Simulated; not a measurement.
Crystal: CrAgS2.

```
Ag Cr S
1.0
     1.74870    1.00961    6.82700
    -1.74870    1.00961    6.82700
     0.00000   -2.01922    6.82700
Ag Cr S
1 1 2
Direct
  0.84400 0.84400 0.84400
  0.00000 0.00000 0.00000
  0.26590 0.26590 0.26590
  0.72870 0.72870 0.72870
```

```yaml
Program: an electronic-structure code
Task: relaxation of cell and atoms
Functional: PBE
Potentials_or_basis: built-in PAW
Cutoff: "420 eV (not typed: the program's choice for these potentials)"
k_mesh: 9 × 9 × 9
Occupations: fermi-dirac, width 0.05 eV
Spin: collinear spin, ferromagnetic start
Starting_moments: "[0.0, 3.0, 0.0, 0.0] μB"
```

At the start: volume 18.08 Å³/atom.

**Question.** Where does the relaxation end?

**Answer.** It ends after 6 steps and the volume is 18.45 Å³/atom (+2.1 %); space group R3m (No. 160, to 0.05 Å); moment 3.00 μB per cell.

Step by step:
```csv
step,energy change (eV),largest force (eV/Å),volume (Å³)
1,0.0000,0.5424,72.32
2,-0.0223,0.1757,73.87
3,-0.0255,0.0557,73.77
4,-0.0258,0.0134,73.80
5,-0.0258,0.0032,73.81
6,-0.0262,0.0032,73.81
```

Final structure:
```
CELL_PARAMETERS angstrom
1.77166 1.02287 6.78836
-1.77166 1.02287 6.78836
0.00000 -2.04574 6.78836
ATOMIC_POSITIONS crystal
Ag 0.84582 0.84582 0.84582
Cr 0.99922 0.99922 0.99922
S 0.26694 0.26694 0.26694
S 0.72662 0.72662 0.72662
```

Caveat: the plane-wave basis is chosen anew once the cell has moved, so the energies of steps on either side of that aren't comparable; a cell with one magnetic atom can't hold antiferromagnetic order, which such compounds often take.

Run time: the PBE cell relaxation behind this (4 atoms in its input) took 30 s on 2 threads of AMD EPYC 9R45 (Zen 5), with a peak memory of 0.63 GiB. Launch command: `dft run input.yaml --threads 2 --pin off --max-ram 5632MiB --backend cpu --events-out ev --progress --plain --runs-dir out`. The host was shared, so the time is rough. The program was a development build.
